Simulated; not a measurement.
## ZnIn2S4: ³³S NMR of the central transition

Cell: a computed structure from the Materials Project (it need not be an observed phase), atoms as given.

Space group Fd-3m:1 (No. 227); a = 10.7523 Å.

| site | Wyckoff | site symmetry | x | y | z |
| --- | --- | --- | --- | --- | --- |
| Zn | 8a | -43m | 0.7500 | 0.7500 | 0.2500 |
| In | 16d | .-3m | 0.1250 | 0.3750 | 0.8750 |
| S | 32e | .3m | 0.3706 | 0.3706 | 0.8706 |

One atom of each set is listed; the run and its k-mesh use a cell of 14 atoms with edges of 7.60, 7.60, 7.60 Å.

The numbers come from a DFT calculation (PBE, plane waves and PAW, scalar-relativistic, 420 eV cutoff, Γ-centred 5×5×5 k-points, Fermi–Dirac smearing 0.02 eV).

³³S has I = 3/2 and Q = -69.40 mb (Pyykkö 2018); at 16.4 T its Larmor frequency is ν₀ = 53.7 MHz. Only the quadrupole interaction is simulated: positions count from each site's isotropic chemical shift, and shift anisotropy, dipolar and J coupling are left out.

**Question.** Simulate the second-order pattern (static powder, Gaussian broadening 6 kHz) of site S (1 Zn at 2.41 Å, 3 In at 2.64 Å).

**Answer.** The calculation gives C_Q = -7.51 MHz and η = 0.00, so ν_Q = 3.76 MHz and the centre of gravity lies at -490 ppm (-26.3 kHz).

```tsv
offset (kHz)	height
-96.6	0
-92.6	10
-88.6	69
-84.7	100
-80.7	70
-76.7	54
-72.8	46
-68.8	41
-64.8	38
-60.8	35
-56.9	33
-52.9	32
-48.9	31
-45.0	29
-41.0	29
-37.0	28
-33.1	28
-29.1	27
-25.1	27
-21.2	27
-17.2	26
-13.2	26
-9.2	26
-5.3	26
-1.3	25
2.7	21
6.6	21
10.6	21
14.6	22
18.5	23
22.5	25
26.5	26
30.5	29
34.4	32
38.4	38
42.4	50
46.3	71
50.3	49
54.3	7
58.2	0
```

An axis of threefold or higher order runs through S, so V_zz lies along it and η is zero.

Without spin–orbit coupling (the program notes it for In) the gradients can shift by some per cent, and by up to a factor of two, as the program warns.

Cost: a run of the calculation behind this (14 atoms in its input) needed 27 s of wall time on one thread of Arm Neoverse V1. Launch command: `dft run input.yaml --threads 1 --pin off --max-ram 2560MiB --backend cpu --events-out ev --progress --plain --runs-dir out`. The host was shared, and the program was a development build.
